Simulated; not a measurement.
## TiRh: equation of state with PBE

TiRh:

```
Rh Ti
1.0
     3.11520    0.00000    0.00000
     0.00000    3.11520    0.00000
     0.00000    0.00000    3.11520
Rh Ti
1 1
Direct
  0.00000 0.00000 0.00000
  0.50000 0.50000 0.50000
```

The cell comes from a database or a generator and needn't be the stable form of this composition.

```json
{
  "Program": "unnamed code",
  "Task": "equation of state",
  "Functional": "PBE",
  "Potentials or basis": "built-in PAW",
  "Cutoff": "420 eV",
  "Density cutoff": "1680 eV",
  "k mesh": "9 × 9 × 9",
  "Occupations": "fermi-dirac, width 0.05 eV",
  "Spin": "no spin polarisation"
}
```

* Equilibrium volume: 15.05 Å³/atom
* Bulk modulus: 188 GPa
* Pressure derivative of the bulk modulus: 4.4

Energy against volume, from the lowest point:
```csv
volume (Å³/atom),energy (meV/atom)
14.209,30.01
14.511,11.67
14.813,1.96
15.116,0.00
15.418,4.99
15.720,16.19
16.023,32.99
```

All runs of the series together: 6.1 s on 2 threads of Arm Neoverse V2 (shared host).
